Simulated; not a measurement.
**Li2S: a film clamped to a substrate**

The calculation used DFT PBE, scalar-relativistic, plane waves, PAW. The runs took a 420 eV cutoff, a Γ-centred 8×8×8 mesh and Gaussian smearing (0.05 eV). No spin polarisation. Energies are free energies at this smearing, counted from the undisturbed cell; pressure is positive in compression.

The starting cell (as given, not relaxed at this level; it stands at 0.0 GPa):

```yaml
crystal:
  lattice:
    - [0.00000, 2.85400, 2.85400]
    - [2.85400, 0.00000, 2.85400]
    - [2.85400, 2.85400, 0.00000]
  atoms:
    - { symbol: Li, position: [0.25000, 0.25000, 0.25000] }
    - { symbol: Li, position: [0.75000, 0.75000, 0.75000] }
    - { symbol: S, position: [0.00000, 0.00000, 0.00000] }
```

The cell (3 atoms, V0 = 46.49 Å³) is strained by p along both x and y and by q along z, fractional coordinates fixed. τp = (1/V0) ∂E/∂p = (σxx + σyy)(1 + p)(1 + q) and τq = (1/V0) ∂E/∂q = σzz(1 + p)², with tension positive.

```
     p q  ΔE (meV/atom)  τp (GPa)  τq (GPa)
 0.000   0.000           0.00      0.10      0.05
-0.025   0.000           6.29     -5.43     -1.00
 0.025   0.000           6.16      4.88      0.89
 0.000  -0.025           2.48     -0.92     -2.13
 0.000   0.025           2.60      0.96      2.08
```

Task: Get the second derivatives of the energy density.

Result: Central differences give A = ∂τp/∂p = 206 GPa (C11 + C22 + 2 C12), C = ∂τq/∂q = 84 GPa (C33) and the cross term B = ∂τq/∂p = 38 GPa (C13 + C23); ∂τp/∂q = 38 GPa must equal B, and any difference shows higher-order terms. The ions are clamped. In a cubic crystal C11 = C = 84, C12 = B/2 = 18.9 GPa and A should be 2(C11 + C12) = 206 GPa; the bulk modulus is (C11 + 2 C12)/3 = 41 GPa.

Task: A film of this crystal grows with z along the normal on a substrate that imposes p. How does its thickness respond, and what does the misfit cost?

Result: Count p and q from the stress-free cell. A free surface needs τq = 0, so q = −(B/C) p = -0.45 p. The energy density left is (A − B²/C) p²/2 = M p², with the biaxial modulus M = 95 GPa; a misfit of 1 % costs 0.92 meV/atom, against 1.00 meV/atom if the thickness were held.

At p = -0.050 the energies along q are 50.4 (q = -0.050), 35.5 (q = -0.025), 27.0 (q = 0.000), 24.4 (q = 0.025), 27.3 (q = 0.050) meV/atom.

Task: Does the linear rule hold at this misfit?

Result: A parabola through the lowest point and its neighbours has its minimum at q = 0.024, 24.4 meV/atom. With the stress left in the starting cell, τp0 and τq0, linear elasticity gives q = −(τq0 + Bp)/C = 0.022 and E = V0(τp0 p + τq0 q + Ap²/2 + Bpq + Cq²/2)/N = 22.5 meV/atom. The two agree within a tenth in energy.

Timing: 25 of the runs behind this (PBE single point; inputs of 3 atoms) needed 0.76 to 1.7 s of wall time each (median 1.4 s), on one thread of Arm Neoverse V1 or Arm Neoverse V2. Launch command: `dft run input.yaml --threads 1 --pin off --max-ram 2560MiB --backend cpu --events-out ev --progress --plain --runs-dir out`. The hosts were shared, so the times are rough. The program was a development build.
